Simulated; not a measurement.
Ru: equation of state with r2SCAN

The system is Ru.

```xyz
2
Lattice="2.7058 0.0000 0.0000 -1.3529 2.3433 0.0000 0.0000 0.0000 4.2819" Properties=species:S:1:pos:R:3 pbc="T T T"
Ru    1.3529    0.7811    3.2114
Ru    0.0000    1.5622    1.0705
```

```
Program             : unnamed code
Task                : equation of state
Functional          : r2SCAN
Potentials or basis : all-electron LAPW, scalar-relativistic
Basis error allowed : 0.001 eV/atom
k mesh              : 11 × 11 × 6
Occupations         : fermi-dirac, width 0.05 eV
Spin                : no spin polarisation
```

* Equilibrium volume: 13.50 Å³/atom
* Bulk modulus at fixed shape and positions: 338 GPa
* Pressure derivative of the bulk modulus: 4.8

Energy against volume, from the lowest point:
```csv
volume (Å³/atom),energy (meV/atom)
12.760,46.63
13.032,17.55
13.303,2.51
13.575,0.00
13.846,8.64
14.118,27.20
14.389,54.55
```

All runs of the series together: 86 s on 1 thread of Intel(R) Xeon(R) Platinum 8559C (Emerald Rapids), on a shared host.

Caveat: the cell was scaled at fixed shape and fractional positions, which overstates the stiffness of a crystal with free parameters, most of all of layers and chains.
